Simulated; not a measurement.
input.yaml for BaPb

```yaml
crystal:
  lattice:
    - [2.6939835951, -6.3941090048, 0.0]
    - [2.6939835951, 6.3941090048, 0.0]
    - [0.0, 0.0, 4.89468292]
  atoms:
    - { symbol: Ba, position: [0.86697272, 0.13302728, 0.75] }
    - { symbol: Ba, position: [0.13302728, 0.86697272, 0.25] }
    - { symbol: Pb, position: [0.57702926, 0.42297074, 0.75] }
    - { symbol: Pb, position: [0.42297074, 0.57702926, 0.25] }
basis: {}
kpoints:
  mp_grid: { grid: [4, 4, 4] }
hamiltonian:
  xc: pbe
scf:
  occupations: { method: gaussian, width: 0.1 }
output:
  forces: true
  stress: true
  eigenvalues: true
```

Command:

```bash
dft run input.yaml --threads 1 --pin off --max-ram 1331MiB --backend cpu --events-out ev --progress --plain --runs-dir out
```

Output, shortened (HF is the Harris–Foulkes energy, dr2 the density residual in eV):

```text
Pseudopotential: Ba, paw, valence charge 10, recommended cutoff 420 eV (normal)
Pseudopotential: Pb, paw, valence charge 14, recommended cutoff 420 eV (normal)
Crystal: 4 atoms, lattice volume = 168.628 Å³
Basis set: ecut = 420 eV, 3269 PW (Γ), exchange–correlation on 96×96×72 points (8 copies of the dense FFT grid, shifted against one another)
Bands: 29, of which v1, the nominal top of the filled ones, is band 24 counted from 1 (23 counted from 0)
Symmetry: 8 space group operations
Space group: Cmcm (ITA 63), of the structure as read, at distance tolerance 5.5e-5 Å
k-points: 21 of 64
Initial density: superposition of atomic densities, corrected by the library's trained network
SCF iter   1: HF=-35714.312483 eV  Δρ=1.42e-3  dr2=1.08e-2
SCF iter   2: HF=-35714.308191 eV  Δρ=7.70e-4  dr2=2.17e-3
SCF iter   3: HF=-35714.308040 eV  Δρ=2.87e-4  dr2=2.47e-4
SCF iter   4: HF=-35714.308046 eV  Δρ=1.03e-4  dr2=2.74e-5
SCF iter   5: HF=-35714.308081 eV  Δρ=2.21e-5  dr2=1.11e-6
SCF iter   6: F=-35714.308082 eV  HF=-35714.308082 eV  Δρ=3.89e-6  dr2=4.15e-8
SCF 1 converged in 6 iterations: F = -35714.308082 eV  dr2 = 4.15e-8
SCF converged after 6 iterations
Free energy (F): -35714.308082 eV
E sigma→0 (E₀):  -35714.304849 eV
Entropy (-TS):   -0.006465 eV (-1.616 meV/atom)
Fermi energy:    8.234449 eV
--- Forces (eV/Å), atoms counted from 1 ---
  atom   1  Ba     0.00000000    -0.05022632     0.00000000
  atom   2  Ba     0.00000000     0.05022632     0.00000000
  atom   3  Pb     0.00000000    -0.01223701     0.00000000
  atom   4  Pb     0.00000000     0.01223701     0.00000000
--- Stress (GPa, compression-positive) ---
        0.017793       0.000000       0.000000
        0.000000       0.131156       0.000000
        0.000000       0.000000       0.863728
  P = ⅓ Tr σ = 0.3376 GPa (3.376 kbar)
```

The inputs are trials, many of them unsound on purpose. Their numbers show the effect of the settings and aren't properties of the material.

Timing: two timed runs behind this (PBE single point; inputs of 4 atoms) took 14 s of wall time each, on one thread (processor not recorded). The program was a development build.
